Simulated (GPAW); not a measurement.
# YC2 (I4/mmm) in GPAW: convergence with density grid spacing (A)

Aim: find how far density grid spacing (A) must go before the results for YC2 settle, at LDA. This setting moves, with any that are tied to it; all else stays.

Everything below comes from runs of GPAW 26.7.0. Logs are shortened: lines on timing, memory, paths and dates and some standing lists are left out, and cuts for length are marked. The log counts tension as positive stress, the text compression.

## 1. The crystal as given

Symmetry: I4/mmm, No. 139, tetragonal system. The conventional cell has a = 3.677 Å, b = 3.677 Å, c = 6.188 Å, α = 90.00°, β = 90.00°, γ = 90.00°. Y (site symmetry 4/mmm) is surrounded by 10 C at 2.44 to 2.68 Å. Around C (site symmetry 4mm) lie 1 C at 1.30 Å.

## 2. With density grid spacing (A) 0.24

run.py

```python
from ase.dft.bandgap import bandgap
from ase.io import read, write
from ase.units import GPa
from gpaw import GPAW, PW

atoms = read('YC2.xyz')

calc = GPAW(mode=PW(800),
            h=0.24,
            xc='LDA',
            kpts={'size': (6, 6, 6), 'gamma': True},
            occupations={'name': 'fermi-dirac', 'width': 0.05},
            nbands=21,
            convergence={'density': 1e-05, 'energy': 1e-05},
            maxiter=100,
            txt='gpaw.txt')
atoms.calc = calc
energy = atoms.get_potential_energy()
forces = atoms.get_forces()
stress = atoms.get_stress()
calc.write('gs.gpw')
write('result.traj', atoms)
print(f'Energy: {energy:.6f} eV')
print('Forces (eV/A):')
print(forces.round(4))
print('Stress (GPa):', (stress / GPa).round(3))
print('Fermi level:', round(calc.get_fermi_level(), 4), 'eV')
print(f'Gap: {bandgap(calc)[0]:.4f} eV, direct: {bandgap(calc, direct=True)[0]:.4f} eV')
```

YC2.xyz

```xyz
3
Lattice="-1.8385500000 1.8385500000 3.0941000000 1.8385500000 -1.8385500000 3.0941000000 1.8385500000 1.8385500000 -3.0941000000" Properties=species:S:1:pos:R:3 pbc="T T T"
Y      0.0000000000      0.0000000000      0.0000000000
C      0.0000000000      0.0000000000      3.7432421800
C      0.0000000000      0.0000000000      2.4449578200
```

Potentials or basis: the program's PAW data sets (release 1.2.1) made for this functional, pw.

Started as:

```
> OMP_NUM_THREADS=1 python run.py
```

Wall time 1.3 s (1 thread of Intel Xeon 6975P-C (Granite Rapids), shared host); peak memory 0.13 GiB.

The program refused the input.

## 3. With density grid spacing (A) 0.2

Changes to run.py since step 2:

```diff
@@ -8,3 +8,3 @@
 calc = GPAW(mode=PW(800),
-            h=0.24,
+            h=0.2,
             xc='LDA',
```

YC2.xyz is that of step 2.

Potentials or basis: the program's PAW data sets (release 1.2.1) made for this functional, pw.

Started as:

```
> OMP_NUM_THREADS=1 python run.py
```

gpaw.txt:

```text
__  _  _
 | _ |_)|_||  |
 |__||  | ||/\| - 26.7.0

Input parameters:
  mode=PW(ecut=800.0),
  convergence={'density': 1e-05, 'energy': 1e-05},
  h=0.2,
  kpts=MonkhorstPack(size=(6, 6, 6), gamma=True),
  maxiter=100,
  nbands=21,
  occupations=Occupations(name='fermi-dirac', width=0.05),
  xc=XC(name='LDA')

Diagonalizing LCAO Hamiltonian
Converting LCAO to pw mode

       C
       C

       Y

Atoms  # Å, Bohr magnetons
|   | symbol |        x |        y |        z |    initial magnetic moments |
|---|--------|----------|----------|----------|-----------------------------|
| 0 |      Y | 0.000000 | 0.000000 | 0.000000 | ( 0.0000,  0.0000,  0.0000) |
| 1 |      C | 0.000000 | 0.000000 | 3.743242 | ( 0.0000,  0.0000,  0.0000) |
| 2 |      C | 0.000000 | 0.000000 | 2.444958 | ( 0.0000,  0.0000,  0.0000) |

Unit cell  # Å
| periodic |         x |         y |         z |  lengths |     angles |
|----------|-----------|-----------|-----------|----------|------------|
|      yes | -1.838550 |  1.838550 |  3.094100 | 4.041533 | 125.881193 |
|      yes |  1.838550 | -1.838550 |  3.094100 | 4.041533 | 125.881193 |
|      yes |  1.838550 |  1.838550 | -3.094100 | 4.041533 |  80.083496 |

Number of symmetries: 16
Symmetry operations  # r_c * U_cc + t_c -> r_c
|    | kind |            matrix            |
|----|------|------------------------------|
|  0 |  σ   |  1, 1, 1,  0, 0,-1,  0,-1, 0 |
|  1 |  C4  |  1, 1, 1,  0, 0,-1, -1, 0, 0 |
|  2 |  E   |  1, 0, 0,  0, 1, 0,  0, 0, 1 |
|  3 |  σ   |  1, 0, 0,  0, 1, 0, -1,-1,-1 |
|  4 |  σ   |  0, 1, 0,  1, 0, 0,  0, 0, 1 |
|  5 |  C2  |  0, 1, 0,  1, 0, 0, -1,-1,-1 |
|  6 |  C2  |  0, 0, 1, -1,-1,-1,  1, 0, 0 |
|  7 |  S4  |  0, 0, 1, -1,-1,-1,  0, 1, 0 |
|  8 |  C4  |  0, 0,-1,  1, 1, 1,  0,-1, 0 |
|  9 |  σ   |  0, 0,-1,  1, 1, 1, -1, 0, 0 |
| 10 |  σ   |  0,-1, 0, -1, 0, 0,  1, 1, 1 |
| 11 |  C2  |  0,-1, 0, -1, 0, 0,  0, 0,-1 |
| 12 |  C2  | -1, 0, 0,  0,-1, 0,  1, 1, 1 |
| 13 |  i   | -1, 0, 0,  0,-1, 0,  0, 0,-1 |
| 14 |  S4  | -1,-1,-1,  0, 0, 1,  1, 0, 0 |
| 15 |  C2  | -1,-1,-1,  0, 0, 1,  0, 1, 0 |

BZ-sampling:
[... 107 lines left out ...]
  SVD Regularization: 0.005
  Good broyden scale: 1.0
  Trust region scale: 1.0
  Backstep threshold: 4.0
  History deletion threshold: 6.0
  Fourier metric: weight=20.0, sigma=0.015

occupation numbers:
  Fermi-Dirac:
    width: 0.0500  # eV

poisson solver:
  ecut: 6400.0  # eV

xc functional:
  name: None

convergence criteria:
- Maximum integral of absolute [dens]ity change: 1e-05 electrons / valence electron
- Maximum [total energy] change in last 3 cyles: 1e-05 eV / valence electron
- Maximum integral of absolute [eigenst]ate change: 4e-08 eV^2 / valence electron
maximum number of iterations: 100

SCF iterations
|iter     | |      energy | eigst |  dens |
|---------|-|-------------|-------|-------|
|iter:   1| |  -28.608150 | +0.23 |       |
|iter:   2| |  -28.035306 | -2.11 | -0.88 |
|iter:   3| |  -26.144253 | -1.13 | -0.93 |
|iter:   4| |  -26.124531 | -2.90 | -1.63 |
|iter:   5| |  -26.123167 | -3.47 | -1.98 |
|iter:   6| |  -26.123043 | -4.85 | -2.73 |
|iter:   7| |  -26.123060c| -6.12 | -3.29 |
|iter:   8| |  -26.123061c| -7.51c| -3.97 |
|iter:   9| |  -26.123061c| -8.18c| -4.82 |
|iter:  10| |  -26.123061c| -8.84c| -5.42c|

Converged in 10 steps
Energy contributions relative to reference atoms: (reference = -94025.491499)

Energy contributions:
  Kinetic:          15.804011
  Coulomb:         -16.731695
  Zero:             -0.186193
  External:          0.000000
  Xc:              -25.003000
  Entropy:          -0.012368
  Spinorbit:         0.000000
  ----------------------------
  Free energy:     -26.129245
  Extrapolated:    -26.123061

dipole moment: (-14.164921, -14.164921, 0.736086)  # |e|*Ang

Fermi level: 8.005
Eigenvalues  # (at kpt = [0.000, 0.000, 0.000])
| band index |      eig [eV] | occ [0-2] |
|------------|---------------|-----------|
|          0 |       -34.503 |     2.000 |
|        ... |               |           |
|          3 |       -14.340 |     2.000 |
|          4 |        -7.426 |     2.000 |
|          5 |         2.217 |     2.000 |
|          6 |         3.353 |     2.000 |
|          7 |         4.705 |     2.000 |
|          8 |         4.705 |     2.000 |
[... 8 lines left out ...]
|         17 |        19.467 |     0.000 |
|         18 |        25.413 |     0.000 |
|        ... |               |           |
|         20 |        25.415 |     0.000 |

No gap
No difference between direct/indirect transitions

Forces  # eV/Ang
|       x |        y |        z |
|---------|----------|----------|
| 0.00000 | -0.00000 | -0.00000 |  # Y    0
| 0.00000 | -0.00000 | -0.18271 |  # C    1
| 0.00000 |  0.00000 |  0.18271 |  # C    2

Stress tensor  # eV/Ang^3
|         x |        y |         z |
|-----------|----------|-----------|
|  0.042280 | 0.000000 | -0.000000 |
|  0.000000 | 0.042280 |  0.000000 |
| -0.000000 | 0.000000 |  0.055867 |

# Writing to gs.gpw (mode='')
```

Run time: 11 s. Hardware: 1 thread of Intel Xeon 6975P-C (Granite Rapids), shared host; peak memory 0.17 GiB.

Results:

```yaml
Free_energy: -26.1292 eV
Pressure: -7.5 GPa
Largest_force: 0.183 eV/Å
Band_gap_on_the_k_mesh: none (metal or under the smearing width)
```

## 4. With density grid spacing (A) 0.17

Changes to run.py since step 3:

```diff
@@ -8,3 +8,3 @@
 calc = GPAW(mode=PW(800),
-            h=0.2,
+            h=0.17,
             xc='LDA',
```

YC2.xyz is that of step 3.

Started as:

```
> OMP_NUM_THREADS=1 python run.py
```

Wall time 11 s (1 thread of Intel Xeon 6975P-C (Granite Rapids), shared host); peak memory 0.18 GiB.

What came out:

* Free energy: -26.1283 eV
* Pressure: -7.5 GPa
* Largest force: 0.181 eV/Å
* Band gap on the k mesh: none (metal or under the smearing width)

## 5. With density grid spacing (A) 0.15

Changes to run.py since step 4:

```diff
@@ -8,3 +8,3 @@
 calc = GPAW(mode=PW(800),
-            h=0.17,
+            h=0.15,
             xc='LDA',
```

YC2.xyz is that of step 4.

Started as:

```
> OMP_NUM_THREADS=1 python run.py
```

Wall time 16 s (1 thread of Intel Xeon 6975P-C (Granite Rapids), shared host); peak memory 0.19 GiB.

Results (log left out):

* Free energy: -26.1283 eV
* Pressure: -7.5 GPa
* Largest force: 0.181 eV/Å
* Band gap on the k mesh: none (metal or under the smearing width)

## 6. With density grid spacing (A) 0.13

Changes to run.py since step 5:

```diff
@@ -8,3 +8,3 @@
 calc = GPAW(mode=PW(800),
-            h=0.15,
+            h=0.13,
             xc='LDA',
```

YC2.xyz is that of step 5.

Potentials or basis: the program's PAW data sets (release 1.2.1) made for this functional, pw.

Started as:

```
> OMP_NUM_THREADS=1 python run.py
```

Wall time 15 s (1 thread of Intel Xeon 6975P-C (Granite Rapids), shared host); peak memory 0.22 GiB.

It converged, with:

```
Free energy            : -26.1283 eV
Pressure               : -7.5 GPa
Largest force          : 0.181 eV/Å
Band gap on the k mesh : none (metal or under the smearing width)
```

## 7. With density grid spacing (A) 0.11

Changes to run.py since step 6:

```diff
@@ -8,3 +8,3 @@
 calc = GPAW(mode=PW(800),
-            h=0.13,
+            h=0.11,
             xc='LDA',
```

YC2.xyz is that of step 6.

Started as:

```
> OMP_NUM_THREADS=1 python run.py
```

Wall time 32 s (1 thread of Intel Xeon 6975P-C (Granite Rapids), shared host); peak memory 0.3 GiB.

It converged, with:

```
Free energy            : -26.1283 eV
Pressure               : -7.5 GPa
Largest force          : 0.181 eV/Å
Band gap on the k mesh : none (metal or under the smearing width)
```

## 8. With density grid spacing (A) 0.09

Changes to run.py since step 7:

```diff
@@ -8,3 +8,3 @@
 calc = GPAW(mode=PW(800),
-            h=0.11,
+            h=0.09,
             xc='LDA',
```

YC2.xyz is that of step 7.

Started as:

```
> OMP_NUM_THREADS=1 python run.py
```

It took 52 s on 1 thread of Intel Xeon 6975P-C (Granite Rapids), shared host; peak memory 0.36 GiB.

It converged, with:

```yaml
Free_energy: -26.1283 eV
Pressure: -7.5 GPa
Largest_force: 0.181 eV/Å
Band_gap_on_the_k_mesh: none (metal or under the smearing width)
```

## 9. Result

```csv
density grid spacing (A),"energy less the tightest run, at zero smearing (meV/atom)",SCF cycles,CPU time (s),peak memory (GiB)
0.24,refused,-,-,-
0.2,-0.32,10,11,0.17
0.17,0.01,10,11,0.18
0.15,0.00,10,16,0.19
0.13,0.00,10,15,0.22
0.11,0.00,10,32,0.3
0.09,0.00,10,52,0.36
```

Against the tightest run, the energy stays within 1 meV/atom from 0.2 on. The tightest run that finished is the yardstick and may itself not be fully converged.

Caveats: all runs use coarse meshes.
